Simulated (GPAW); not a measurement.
InPd:

```
In Pd
1.0
     3.27188    0.00000    0.00000
     0.00000    3.27188    0.00000
     0.00000    0.00000    3.27188
In Pd
1 1
Direct
  0.00000 0.00000 0.00000
  0.50000 0.50000 0.50000
```

The cell comes from a database or a generator and needn't be the stable form of this composition.

* Program: GPAW 26.7.0
* Task: relaxation of cell and atoms
* Functional: PBE
* Potentials or basis: GPAW PAW data sets (gpaw-data 1.2.1)
* Cutoff: 600 eV
* Basis: pw
* k mesh: 8 × 8 × 8
* Occupations: fermi-dirac, width 0.05 eV
* Spin: no spin polarisation

At the start: pressure 3.3 GPa; volume 17.51 Å³/atom.

Question: Where does the relaxation end?

Answer: Over 4 steps the energy falls by 4.9 meV/atom and the volume is 17.99 Å³/atom (+2.7 %); space group Pm-3m (No. 221, to 0.05 Å).

The path:
| step | energy change (eV) | largest force (eV/Å) | pressure (GPa) | volume (Å³) |
| --- | --- | --- | --- | --- |
| 1 | 0.0000 | 0.0000 | 3.29 | 35.03 |
| 2 | -0.0035 | 0.0000 | 2.58 | 35.22 |
| 3 | -0.0078 | 0.0000 | 1.37 | 35.56 |
| 4 | -0.0097 | 0.0000 | -0.05 | 35.98 |

Final structure:
```
In Pd
1.0
     3.30142    0.00000    0.00000
     0.00000    3.30142    0.00000
     0.00000    0.00000    3.30142
In Pd
1 1
Direct
  0.00000 0.00000 0.00000
  0.50000 0.50000 0.50000
```

Caveat: the real-space grid changes only in steps as the cell moves.

Cost: the PBE cell relaxation behind this (2 atoms in its input) needed 93 s of wall time on one thread of Arm Neoverse N1. The host was shared with other jobs, which can slow a run.
